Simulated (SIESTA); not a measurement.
Fe2O3 (Hematite):

```
Fe O
1.0
     2.51900    1.45435    4.59067
    -2.51900    1.45435    4.59067
     0.00000   -2.90869    4.59067
Fe O
4 6
Direct
  0.35530 0.35530 0.35530
  0.14470 0.14470 0.14470
  0.64470 0.64470 0.64470
  0.85530 0.85530 0.85530
  0.55590 0.25000 0.94410
  0.25000 0.94410 0.55590
  0.94410 0.55590 0.25000
  0.44410 0.75000 0.05590
  0.75000 0.05590 0.44410
  0.05590 0.44410 0.75000
```

Base run:

```yaml
Program: SIESTA 5.4.2
Functional: RPBE
Potentials_or_basis: PseudoDojo 0.4 standard (PBE files)
Basis: DZP (energy shift 0.002 Ry)
Grid_cutoff: 800 Ry
Energy_shift: 0.002 Ry
k_mesh: 5 × 5 × 5
Occupations: fermi-dirac, width 0.05 eV
Spin: collinear spin, ferromagnetic start
Starting_moments: "[3.0, 3.0, 3.0, 3.0, 0.0, 0.0, 0.0, 0.0, 0.0, 0.0] μB"
```

Its results: band gap on the k mesh none (metal or under the smearing width); pressure 7.7 GPa; net moment 16.02 μB per cell; site moments Fe +3.63; O +0.25 μB; largest force 0.547 eV/Å.

Problem. The run is repeated on the same cell with these changes: functional from RPBE to PBEGcGxHEG. What comes out?

Solution. Band gap on the k mesh none (metal or under the smearing width); pressure -11.1 GPa; net moment 14.74 μB per cell; site moments Fe +3.39; O +0.19 μB; largest force 0.782 eV/Å.

Caveats: semicore shells carry a single zeta, which can move pressures by several GPa and volumes by a few percent; the potentials were made for another functional, which shifts forces and pressure; the basis of atomic orbitals isn't converged, which shifts pressures, moduli and gaps; semilocal functionals often make such compounds metallic where correlation or magnetic order opens a gap, which also shifts bond lengths; only a ferromagnetic start was run, and an antiferromagnetic order may lie lower in energy.

Not every run made on this cell is shown here.

Wall-clock times with 10 atoms in the input: PBEGcGxHEG band structure, 5.9 min on one thread of Arm Neoverse V2; RPBE band structure, 6.6 min on one thread of Arm Neoverse V1. Launch command of the longer: `siesta Fe2O3.fdf > Fe2O3.out 2>&1`. The times give a sense of scale, and aren't a controlled comparison. The hosts were shared with other jobs, which can slow a run.
